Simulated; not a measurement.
Density of states of a Al4C3 cell (a random packing of atoms, relaxed), per eV and atom, broadened by Gaussian smearing of width 0.1 eV and averaged over bins of 0.4 eV, from 8 eV under the Fermi level at most up to where the solved bands end.

All numbers below come from DFT r2SCAN, scalar-relativistic, plane waves, PAW.

Plane waves to 500 eV, a k mesh through Γ of 6×7×6 on the computed 14-atom cell and Gaussian smearing (0.10 eV); no spin polarisation.

```yaml
crystal:
  lattice:
    - [5.93792, -0.45391, 0.26038]
    - [-0.51348, 5.21666, -0.03181]
    - [0.27963, -0.03757, 5.44160]
  atoms:
    - { symbol: Al, position: [0.84475, 0.98845, 0.07693] }
    - { symbol: Al, position: [0.42926, 0.07184, 0.98238] }
    - { symbol: Al, position: [0.80621, 0.51739, 0.20764] }
    - { symbol: Al, position: [0.09207, 0.40395, 0.81612] }
    - { symbol: Al, position: [0.33961, 0.61833, 0.19991] }
    - { symbol: Al, position: [0.67888, 0.19731, 0.56889] }
    - { symbol: Al, position: [0.47157, 0.70206, 0.66020] }
    - { symbol: Al, position: [0.09698, 0.94606, 0.59410] }
    - { symbol: C, position: [0.90027, 0.67956, 0.86389] }
    - { symbol: C, position: [0.77900, 0.59909, 0.63474] }
    - { symbol: C, position: [0.48602, 0.30585, 0.28507] }
    - { symbol: C, position: [0.23621, 0.19108, 0.31884] }
    - { symbol: C, position: [0.78565, 0.83334, 0.44035] }
    - { symbol: C, position: [0.07033, 0.31602, 0.19063] }
```

```
E − E_F (eV) total C 2p Al 3p Al 3s C 2s
       -7.85  0.256  0.140  0.062  0.035  0.018
       -7.45  0.266  0.147  0.067  0.034  0.017
       -7.05  0.286  0.163  0.073  0.032  0.017
       -6.65  0.291  0.172  0.070  0.032  0.016
       -6.25  0.288  0.165  0.072  0.031  0.018
       -5.85  0.298  0.168  0.079  0.030  0.018
       -5.45  0.271  0.137  0.084  0.033  0.016
       -5.05  0.275  0.132  0.091  0.035  0.015
       -4.65  0.284  0.138  0.092  0.036  0.015
       -4.25  0.279  0.135  0.095  0.033  0.013
       -3.85  0.302  0.154  0.096  0.035  0.013
       -3.45  0.340  0.182  0.107  0.035  0.012
       -3.05  0.344  0.183  0.110  0.035  0.011
       -2.65  0.298  0.156  0.097  0.029  0.010
       -2.25  0.313  0.161  0.107  0.029  0.009
       -1.85  0.289  0.129  0.111  0.033  0.010
       -1.45  0.291  0.123  0.118  0.031  0.011
       -1.05  0.232  0.097  0.095  0.024  0.009
       -0.65  0.282  0.126  0.108  0.026  0.012
       -0.25  0.275  0.110  0.114  0.030  0.010
        0.15  0.125  0.043  0.055  0.016  0.005
        0.55  0.235  0.077  0.100  0.034  0.012
        0.95  0.204  0.065  0.081  0.033  0.012
        1.35  0.246  0.066  0.102  0.042  0.017
        1.75  0.227  0.053  0.097  0.043  0.015
        2.15  0.260  0.054  0.112  0.053  0.018
        2.55  0.299  0.056  0.133  0.061  0.022
```

The columns after the total are the largest Löwdin projections on the valence shells of the potentials, so they needn't add up, and the weight of a shell that a potential lacks goes to other orbitals. The cell has no gap on the mesh.

Cost: 2 runs of about 13 core-minutes in all (earlier runs that led there not counted), on Arm Neoverse V2 (shared hosts).